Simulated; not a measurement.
# SiC (Moissanite 3C): band structure with RPBE

**Measured values to compare with.**

From “Insight into the structural, elastic and electronic properties of a new orthorhombic 6O-SiC polytype”, 2020, pmc:7200658, for a bulk crystal of SiC: band gap 2.4 eV (indirect).

SiC (Moissanite 3C):

```
CELL_PARAMETERS angstrom
0.00000 2.17900 2.17900
2.17900 0.00000 2.17900
2.17900 2.17900 0.00000
ATOMIC_POSITIONS crystal
Si 0.00000 0.00000 0.00000
C 0.75000 0.75000 0.75000
```

- Program: an electronic-structure code
- Task: band structure
- Functional: RPBE
- Potentials or basis: all-electron LAPW, scalar-relativistic
- Cutoff: 348 eV (chosen from the basis error)
- Basis error allowed: 0.001 eV/atom
- k mesh: 10 × 10 × 10
- Occupations: fermi-dirac, width 0.05 eV
- Spin: no spin polarisation

```json
{
 "Pressure": "6.5 GPa",
 "Band gap on the k mesh": "1.37 eV, indirect (least direct gap 4.56 eV)",
 "Band gap along the path": "1.37 eV, indirect (least direct gap 4.56 eV)"
}
```

Levels at the corners of the path, in eV from the valence-band top:
| point | band 7 | band 8 | band 9 | band 10 | band 11 | band 12 |
| --- | --- | --- | --- | --- | --- | --- |
| Γ | 0.00 | 0.00 | 0.00 | 6.23 | 7.34 | 7.34 |
| X | -7.78 | -3.19 | -3.19 | 1.37 | 4.38 | 14.11 |
| W | -7.01 | -4.98 | -4.69 | 5.23 | 9.47 | 9.52 |
| K | -7.26 | -5.54 | -2.60 | 3.13 | 7.82 | 11.90 |
| Γ | 0.00 | 0.00 | 0.00 | 6.23 | 7.34 | 7.34 |
| L | -8.53 | -1.05 | -1.05 | 5.47 | 7.25 | 7.25 |
| U | -7.26 | -5.54 | -2.60 | 3.13 | 7.82 | 11.90 |
| W | -7.01 | -4.98 | -4.69 | 5.23 | 9.47 | 9.52 |

It took 6.6 s on 1 thread of Intel(R) Xeon(R) Platinum 8375C CPU @ 2.90GHz (Ice Lake) (shared host), peak memory 0.29 GiB.

Measured gap of SiC: 2.4 eV (indirect; quoted in “Insight into the structural, elastic and electronic properties of a new orthorhombic 6O-SiC polytype”, 2020, pmc:7200658). This calculation gives 1.37 eV (-1.03 eV). The value is that of RPBE, without temperature or zero-point motion. Semilocal functionals fall short of measured gaps as a rule.
